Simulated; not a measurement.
(101) slab cut from the bulk of InAs, P6_3mc (No. 186); the slab's formula is InAs:

```yaml
crystal:
  lattice:
    - [4.29456, 0.00000, 0.00000]
    - [-2.14728, 7.97770, 0.00000]
    - [0.00000, 0.00000, 27.61282]
  atoms:
    - { symbol: In, position: [0.53601, 0.07202, 0.27161] }
    - { symbol: As, position: [0.12138, 0.24277, 0.29637] }
    - { symbol: As, position: [0.38949, 0.77899, 0.31623] }
    - { symbol: In, position: [0.87657, 0.75313, 0.37091] }
    - { symbol: In, position: [0.14468, 0.28936, 0.39077] }
    - { symbol: As, position: [0.73005, 0.46011, 0.41552] }
    - { symbol: As, position: [0.99817, 0.99633, 0.43538] }
    - { symbol: In, position: [0.48524, 0.97048, 0.49007] }
    - { symbol: In, position: [0.75335, 0.50670, 0.50993] }
    - { symbol: As, position: [0.33872, 0.67745, 0.53468] }
    - { symbol: As, position: [0.60684, 0.21367, 0.55454] }
    - { symbol: In, position: [0.09391, 0.18782, 0.60923] }
    - { symbol: In, position: [0.36202, 0.72404, 0.62909] }
    - { symbol: As, position: [0.94740, 0.89479, 0.65384] }
    - { symbol: As, position: [0.21551, 0.43101, 0.67370] }
    - { symbol: In, position: [0.70258, 0.40516, 0.72839] }
```

Level of theory: DFT PBEsol, scalar-relativistic, plane waves, PAW. Settings: cutoff 420 eV, Γ-centred mesh 8×5×1 on the computed 16-atom cell, Gaussian smearing of 0.10 eV; no spin polarisation. A dipole correction removes the field between periodic images along c.

Question: What forces act on the atoms?

Answer:
```tsv
atom	Fx (eV/Å)	Fy (eV/Å)	Fz (eV/Å)
In1	0.003	0.018	1.461
As2	0.000	0.215	-0.942
As3	-0.002	-0.318	-0.361
In4	-0.001	0.294	-0.372
In5	-0.001	-0.243	0.005
As6	0.000	0.001	-0.106
As7	0.000	0.004	0.229
In8	0.000	-0.011	0.052
In9	0.000	-0.033	0.088
As10	0.000	-0.165	-0.157
As11	0.000	0.256	-0.026
In12	0.000	-0.652	-0.025
In13	0.000	0.614	-0.024
As14	0.000	0.022	0.239
As15	0.000	-0.034	-0.185
In16	0.000	0.031	0.123
```

The reference crystal is the wurtzite form of InAs, which isn't its usual structure.

Cost: 1 run of about 12 core-minutes, on Intel Xeon Processor @ 2.50GHz (Skylake/Cascade Lake) (shared hosts).